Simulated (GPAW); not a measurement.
# CuCl4 (I-42m) in GPAW: single point with TB-mBJ

Aim: the single point of CuCl4 with TB-mBJ.

All numbers are computed with GPAW 26.7.0; they aren't measurements. Logs are shortened: lines on timing, memory, paths and dates and some standing lists are left out, and cuts for length are marked. The log counts tension as positive stress, the text compression.

### 1 The crystal as given

The structure is tetragonal, space group I-42m (No. 121). Conventional cell: a = 4.865 Å, b = 4.865 Å, c = 10.469 Å, α = 90.00°, β = 90.00°, γ = 90.00°. Cu (site symmetry -42m) has 4 Cl at 2.19 Å as nearest neighbours. Cl (site symmetry m) is surrounded by 1 Cu at 2.19 Å.

The cell comes from a database or a generator and needn't be the stable form of this composition.

### 2 Single point, TB-mBJ

run.py

```python
from ase import Atoms
from ase.dft.bandgap import bandgap
from ase.io import write
from gpaw import GPAW, PW

atoms = Atoms(['Cu', 'Cl', 'Cl', 'Cl', 'Cl'],
              cell=[[-2.432563, 2.432563, 5.234617],
                    [2.432563, -2.432563, 5.234617],
                    [2.432563, 2.432563, -5.234617]],
              scaled_positions=[[0.0, 0.0, 0.0],
                                [0.378818, 0.883173, 0.0],
                                [0.883173, 0.378818, 0.0],
                                [0.621182, 0.621182, 0.504355],
                                [0.116827, 0.116827, 0.495645]],
              pbc=True)

calc = GPAW(mode=PW(600),
            xc='TB09',
            kpts={'size': (6, 6, 6), 'gamma': True},
            occupations={'name': 'fermi-dirac', 'width': 0.05},
            nbands=35,
            convergence={'density': 1e-05, 'energy': 1e-05},
            eigensolver='cg',
            maxiter=150,
            txt='gpaw.txt')
atoms.calc = calc
energy = atoms.get_potential_energy()
calc.write('gs.gpw')
write('result.traj', atoms)
print('Fermi level:', round(calc.get_fermi_level(), 4), 'eV')
print(f'Gap: {bandgap(calc)[0]:.4f} eV, direct: {bandgap(calc, direct=True)[0]:.4f} eV')
```

Potentials or basis: GPAW PAW data sets for LDA (gpaw-data 1.2.1), pw.

The run is started by

```
$ OMP_NUM_THREADS=1 python run.py
```

gpaw.txt:

```text
___ ___ ___ _ _ _
 |   |   |_  | | | |
 | | | | | . | | | |
 |__ |  _|___|_____|  26.7.0
 |___|_|

Input parameters:
  convergence: {density: 1e-05,
                energy: 1e-05}
  eigensolver: cg
  kpts: {gamma: True,
         size: (6, 6, 6)}
  maxiter: 150
  mode: {ecut: 600.0,
         name: pw}
  nbands: 35
  occupations: {name: fermi-dirac,
                width: 0.05}
  xc: TB09

System changes: positions, numbers, cell, pbc, initial_charges, initial_magmoms

Initialize ...

species:
  Cu:
    name:    Copper
    Z:       29.0
    valence: 11
    core:    18
    charge:  0.0  # [|e|]
    compensation charges:
      type: gauss
      rc: 0.33  # [Å]
      lmax: 2
    cutoffs:
      filter: 2.06  # [Å]
      core: 2.43  # [Å]
    projectors
    | kind |    occ | energy [eV] | rcut [Å] |
    |------|--------|-------------|----------|
    |   4s |  1.000 |      -4.857 |    1.164 |
    |   4p |  0.000 |      -0.783 |    1.164 |
    |   3d | 10.000 |      -5.324 |    1.058 |
    |    s |        |      22.354 |    1.164 |
    |    p |        |      26.429 |    1.164 |
    |    d |        |      21.887 |    1.058 |

    Using partial waves for Cu as LCAO basis

  Cl:
    name:    Chlorine
    Z:       17.0
    valence: 7
    core:    10
    charge:  0.0  # [|e|]
    compensation charges:
      type: gauss
      rc: 0.25  # [Å]
      lmax: 2
    cutoffs:
      filter: 1.40  # [Å]
      core: 1.49  # [Å]
    projectors
    | kind |    occ | energy [eV] | rcut [Å] |
    |------|--------|-------------|----------|
    |   3s |  2.000 |     -20.688 |    0.794 |
    |   3p |  5.000 |      -8.701 |    0.794 |
    |    s |        |       6.523 |    0.794 |
    |    p |        |      18.511 |    0.794 |
    |    d |        |       0.000 |    0.794 |

    Using partial waves for Cl as LCAO basis

Reference energy: -95027.615581  # eV

Spin-paired calculation

Convergence criteria:
 Maximum [total energy] change in last 3 cyles: 1e-05 eV / valence electron
 Maximum integral of absolute [dens]ity change: 1e-05 electrons / valence electron
 Maximum integral of absolute [eigenst]ate change: 4e-08 eV^2 / valence electron
 Maximum number of scf [iter]ations: 150
 (Square brackets indicate name in SCF output, whereas a 'c' in
 the SCF output indicates the quantity has converged.)

Symmetries present (total): 8

  ( 1  0  0)  ( 1  0  0)  ( 0  1  0)  ( 0  1  0)  ( 0  0  1)  ( 0  0  1)
  ( 0  1  0)  ( 0  1  0)  ( 1  0  0)  ( 1  0  0)  (-1 -1 -1)  (-1 -1 -1)
  ( 0  0  1)  (-1 -1 -1)  ( 0  0  1)  (-1 -1 -1)  ( 1  0  0)  ( 0  1  0)

  (-1 -1 -1)  (-1 -1 -1)
  ( 0  0  1)  ( 0  0  1)
  ( 1  0  0)  ( 0  1  0)

216 k-points: 6 x 6 x 6 Monkhorst-Pack grid + [1/12,1/12,1/12]
30 k-points in the irreducible part of the Brillouin zone
       k-points in crystal coordinates                weights
   0:     0.00000000    0.00000000    0.00000000          1/216
   1:     0.16666667   -0.16666667    0.00000000          4/216
   2:     0.16666667   -0.16666667    0.16666667          4/216
   3:     0.16666667    0.00000000    0.00000000          8/216
   4:     0.16666667    0.16666667   -0.16666667          2/216
   5:     0.33333333   -0.33333333    0.00000000          4/216
   6:     0.33333333   -0.33333333    0.16666667          8/216
   7:     0.33333333   -0.33333333    0.33333333          4/216
   8:     0.33333333   -0.16666667    0.00000000         16/216
   9:     0.33333333   -0.16666667    0.16666667          8/216
          ...
  29:     0.50000000    0.50000000    0.50000000          1/216

Wave functions: Plane wave expansion
  Cutoff energy: 600.000 eV
  Number of coefficients (min, max): 4096, 4165
  Pulay-stress correction: 0.000000 eV/Ang^3 (de/decut=0.000000)
  Using FFTW library
  ScaLapack parameters: grid=1x1, blocksize=None
  Wavefunction extrapolation:
    Improved wavefunction reuse through dual PAW basis

Occupation numbers: Fermi-Dirac:
  width: 0.0500  # eV

Eigensolver
   CG(niter=4, rtol=3.0e-01)

Densities:
  Coarse grid: 36*36*36 grid
  Fine grid: 72*72*72 grid
  Total Charge: 0.000000

Density mixing:
  Method: separate
  Backend: msr1
  Linear mixing parameter: 0.05
  old densities: 10
  Width of damping distribution: 1.1
  Damping of long wavelength oscillations: 20

Hamiltonian:
  XC and Coulomb potentials evaluated on a 72*72*72 grid
  Using the TB09 Exchange-Correlation functional
  External potential:
    NoExternalPotential

XC parameters: TB09 with 2 nearest neighbor stencil

Number of atoms: 5
Number of atomic orbitals: 25
Number of bands in calculation: 35
Number of valence electrons: 39
Bands to converge: occupied

... initialized

Initializing position-dependent things.

Density initialized from atomic densities
Creating initial wave functions:
  25 bands from LCAO basis set
  10 bands from random numbers

         Cl
             Cl

               Cl

           Cu
               Cl

Atomic positions and initial magnetic moments

Positions:
   0 Cu     0.000000    0.000000    0.000000    ( 0.0000,  0.0000,  0.0000)
   1 Cl     1.226875   -1.226875    6.606040    ( 0.0000,  0.0000,  0.0000)
   2 Cl    -1.226875    1.226875    6.606040    ( 0.0000,  0.0000,  0.0000)
   3 Cl     1.226875    1.226875    3.863194    ( 0.0000,  0.0000,  0.0000)
   4 Cl     1.205688    1.205688   -1.371423    ( 0.0000,  0.0000,  0.0000)

Unit cell:
           periodic     x           y           z      points  spacing
  1. axis:    yes   -2.432563    2.432563    5.234617    36     0.1226
  2. axis:    yes    2.432563   -2.432563    5.234617    36     0.1226
  3. axis:    yes    2.432563    2.432563   -5.234617    36     0.0956

  Lengths:   6.263860   6.263860   6.263860
  Angles:  134.296398 134.296398  66.625426

Effective grid spacing dv^(1/3) = 0.1385

iter:   1  4649.384283
iter:   2  4663.670817   +1.56  -1.05
iter:   3  4664.481546   +0.65  -1.15
iter:   4  4665.197016   +0.13  -1.38
iter:   5  4667.726905   -0.81  -1.34
iter:   6  4671.329857   -0.87  -1.54
iter:   7  4674.024920   -1.44  -1.70
iter:   8  4676.067138   -1.84  -1.99
iter:   9  4675.145660   -1.89  -2.24
iter:  10  4675.576639   -2.23  -2.43
iter:  11  4675.840971   -2.46  -2.62
iter:  12  4675.674590   -2.66  -2.86
iter:  13  4675.934367   -3.43  -2.96
iter:  14  4675.898319   -3.49  -2.87
iter:  15  4675.856040   -3.83  -3.17
iter:  16  4675.795413   -4.11  -3.08
iter:  17  4675.779336   -4.02  -3.37
iter:  18  4675.734797   -4.59  -3.26
iter:  19  4675.679107   -4.21  -3.49
iter:  20  4675.655072   -4.85  -3.79
iter:  21  4675.626080   -5.44  -3.75
iter:  22  4675.616153   -5.41  -4.42
iter:  23  4675.628728   -5.83  -4.30
iter:  24  4675.622420   -6.45  -4.22
iter:  25  4675.625952   -6.86  -4.53
iter:  26  4675.623087   -7.24  -4.45
iter:  27  4675.624510   -7.46c -4.65
iter:  28  4675.626191   -6.77  -4.57
iter:  29  4675.625455   -7.46c -4.45
iter:  30  4675.623837   -7.90c -4.50
iter:  31  4675.622298   -7.69c -4.63
iter:  32  4675.619027   -7.79c -4.70
iter:  33  4675.617972   -7.32  -5.13c
iter:  34  4675.615980   -7.91c -5.12c
iter:  35  4675.616196   -7.78c -5.43c
iter:  36  4675.615806   -8.03c -5.68c
iter:  37  4675.616959   -8.24c -5.57c
iter:  38  4675.616265   -7.95c -5.49c
iter:  39  4675.616117   -8.10c -5.71c
iter:  40  4675.616399c  -8.40c -5.81c

Converged after 40 iterations.

Dipole moment: (0.000000, 0.000000, 0.000000) |e|*Ang

Energy contributions relative to reference atoms: (reference = -95027.615581)

Kinetic:        -44.877944
Potential:      +48.551400
External:        +0.000000
XC:            +4673.428772
Entropy (-ST):   -0.080502
Local:           -1.445578
SIC:             +0.000000
--------------------------
Free energy:   +4675.576148
Extrapolated:  +4675.616399

Showing only first 2 kpts
 Kpt  Band  Eigenvalues  Occupancy
  0    17     -0.05971    2.00000
  0    18      0.95983    0.06565
  0    19      1.19969    0.00056
  0    20      1.19969    0.00056

  1    17      0.10218    2.00000
  1    18      0.76699    1.23244
  1    19      0.87210    0.32800
  1    20      1.17520    0.00091

Fermi level: 0.79066

No gap
No difference between direct/indirect transitions
Writing to gs.gpw (mode='')
```

Wall time 7.6 min (1 thread of Arm Neoverse V2, shared host); peak memory 0.41 GiB.

Results:

```
Band gap on the k mesh : none (metal or under the smearing width)
```

Caveat: a model potential gives levels but no total energy; an odd number of electrons without spin polarisation forces a metal; a magnetic or distorted state may lie lower; the run has no spin polarisation; semilocal functionals often make such compounds metallic where correlation or magnetic order opens a gap, which also shifts bond lengths.
